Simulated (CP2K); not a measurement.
# AlNi under changes of volume

One of the cells (11.956 Å³/atom); the others are scaled copies at fixed shape and fractional positions:

```xyz
2
Lattice="2.8810 0.0000 0.0000 0.0000 2.8810 0.0000 0.0000 0.0000 2.8810" Properties=species:S:1:pos:R:3 pbc="T T T"
Ni    1.4405    1.4405    1.4405
Al    0.0000    0.0000    0.0000
```

```yaml
Program: CP2K 2026.2
Functional: PBEsol
Potentials_or_basis: POTENTIAL_UZH Ni GTH-PBE-q18, Al GTH-PBE-q3; TZVP-MOLOPT-PBE-GTH basis
Density_cutoff: 8844 eV
k_mesh: 9 × 9 × 9
Occupations: fermi-dirac, width 0.01 eV
Spin: collinear spin, ferromagnetic start
Starting_moments: "[1.0, 0.0] μB"
```

```tsv
volume (Å³/atom)	energy over the lowest point (meV/atom)	pressure (GPa)
11.239	15.53	9.3
11.478	4.75	5.1
11.717	0.00	1.3
11.956	?	?
12.196	5.99	-5.1
12.435	15.71	-7.9
12.674	29.32	-10.3
```

**Question.** What does the run at 11.956 Å³/atom give?

**Answer.** Energy over the lowest point 0.58 meV/atom; pressure -2.1 GPa.

Worked out: A Birch-Murnaghan fit of order 3 (a polynomial in V^(-2/3)) to the other rows has its minimum at 11.81 Å³/atom with B0 = V·E''(V) = 170 GPa and B' = 4.4. It gives 0.57 meV/atom at 11.956 Å³/atom, against the run's 0.58, and -dE/dV = -2.1 GPa, against -2.1.

Energies are extrapolated to zero smearing.

Caveats: the potentials were made for another functional, which shifts forces and pressure; the basis of atomic orbitals isn't converged, which shifts pressures, moduli and gaps.

Cost: 7 timed runs behind this (PBEsol single point; inputs of 2 atoms) took 68 s to 2.8 min of wall time each (median 1.8 min), on 2 threads of AMD EPYC 9R14 (Zen 4). Launch command: `OMP_NUM_THREADS=2 cp2k.psmp -i alni_eos.inp -o alni_eos.out`. The hosts were shared with other jobs, which can slow a run.
